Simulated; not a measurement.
Theory: DFT PBE, scalar-relativistic, plane waves, PAW.

Cutoff 420 eV; k points 15×15×15 on the computed 2-atom cell (Γ-centred); Gaussian smearing, width 0.10 eV; no spin polarisation.

Structure with the computed forces (eV/Å) in the last three columns:

```xyz
2
Lattice="1.5824 0.9136 4.3286 -1.5824 0.9136 4.3286 0.0000 -1.8272 4.3286" Properties=species:S:1:pos:R:3:forces:R:3 pbc="T T T" pressure_GPa=-0.13
In    0.0000    0.0000    6.5380    0.0000    0.0000   -0.3510
Pt    0.0000    0.0000    0.0000    0.0000    0.0000    0.3510
```

Stress tensor (GPa, compression positive):

```
-0.11  0.00  0.00
 0.00 -0.11  0.00
 0.00  0.00 -0.18
```

Spin–orbit coupling is left out, which can shift energies with elements as heavy as these.

Time and hardware: the PBE single point behind this (2 atoms in its input) took 19 s of wall time on one thread (processor not recorded). The program was a development build.
